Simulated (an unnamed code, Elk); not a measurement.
**Core-level binding energy of As in ScAs**

```xyz
2
Lattice="0.0000 2.7320 2.7320 2.7320 0.0000 2.7320 2.7320 2.7320 0.0000" Properties=species:S:1:pos:R:3 pbc="T T T"
Sc    0.0000    0.0000    0.0000
As    2.7320    2.7320    2.7320
```

The cell is entry 1527138 of the Crystallography Open Database, unrelaxed.

Level of theory: DFT with PBE, scalar-relativistic, in Elk 11.2.3 (with local patches); a Γ-centred 8×8×8 k mesh, Fermi–Dirac smearing of 0.082 eV, R·Kmax = 7, lmax = 8, sphere radii Sc 2.45, As 2.45 bohr, no spin polarisation. all-electron APW+lo with Dirac cores.

Elk's basis wasn't converged run by run.

Part or all of an electron is taken from a core state of atom 2 (As) and put into the lowest empty bands, so the cell stays neutral. The hole repeats at 3.9 Å and is shared by both spins, which makes its energy higher than that of a spin-polarised hole, most of all for deep s shells.

```tsv
hole	ground-state level below the Fermi level (eV)	ΔE per electron (eV)	level below the new Fermi level (eV)	valence charge drawn into the sphere (e)
0.50 in 2p3/2	1285.04	1301.76	1318.52	0.478
1.00 in 2p3/2	1285.04	1318.51	?	0.952
1.00 in 2p1/2	1321.60	?	1390.92	0.953
```

**Question.** Give the missing entry: row "1.00 in 2p3/2", column "level below the new Fermi level (eV)".

**Answer.** 1352.20.

**Question.** Give the missing entry: row "1.00 in 2p1/2", column "ΔE per electron (eV)".

**Answer.** 1356.15.

**Question.** Which two entries should agree by Slater's transition-state argument, and do they?

**Answer.** The level at half a hole and the energy of the whole hole: 1318.52 against 1318.51 eV, a difference of 0.01 eV. The whole hole costs 33.5 eV more than the depth of the ground-state level.

**Question.** What spin–orbit splitting do the two whole holes give?

**Answer.** 37.64 eV, against 36.56 eV between the ground-state levels.

**Question.** What does the unnamed code give on PAW files with a hole dataset, in the same cell and mesh (cutoff 420 eV, files made under PBE, valence without spin)?

**Answer.** 2p 1328.66 eV. For p, d and f shells these are weighted means of the spin–orbit lines, which lie above the line of higher j. The two programs treat the hole's spin and the core's relativity in different ways, so their absolute values needn't agree.

The d density of states in the atom's sphere (states/eV, from each run's Fermi level), which dipole absorption from the hole's shell reaches:

| E (eV) | ground state | whole hole |
| --- | --- | --- |
| -1.0 | 0.009 | 0.023 |
| -0.5 | 0.005 | 0.042 |
| 0.0 | 0.006 | 0.064 |
| 0.5 | 0.016 | 0.090 |
| 1.0 | 0.033 | 0.116 |
| 1.5 | 0.051 | 0.109 |
| 2.0 | 0.071 | 0.095 |
| 2.5 | 0.082 | 0.077 |
| 3.0 | 0.066 | 0.067 |
| 3.5 | 0.061 | 0.050 |
| 4.0 | 0.057 | 0.073 |
| 4.5 | 0.045 | 0.136 |
| 5.0 | 0.040 | 0.080 |
| 5.5 | 0.033 | 0.040 |
| 6.0 | 0.065 | 0.162 |
| 6.5 | 0.128 | 0.232 |
| 7.0 | 0.094 | 0.274 |
| 7.5 | 0.045 | 0.243 |
| 8.0 | 0.123 | 0.131 |
| 8.5 | 0.212 | 0.238 |
| 9.0 | 0.242 | 0.182 |
| 9.5 | 0.187 | 0.137 |

Wall-clock times with 2 atoms in the input: unnamed code, 3.7 s, on one thread of Intel Xeon Platinum 8259CL (Skylake/Cascade Lake). The hosts were shared with other jobs. The unnamed code was a development build.
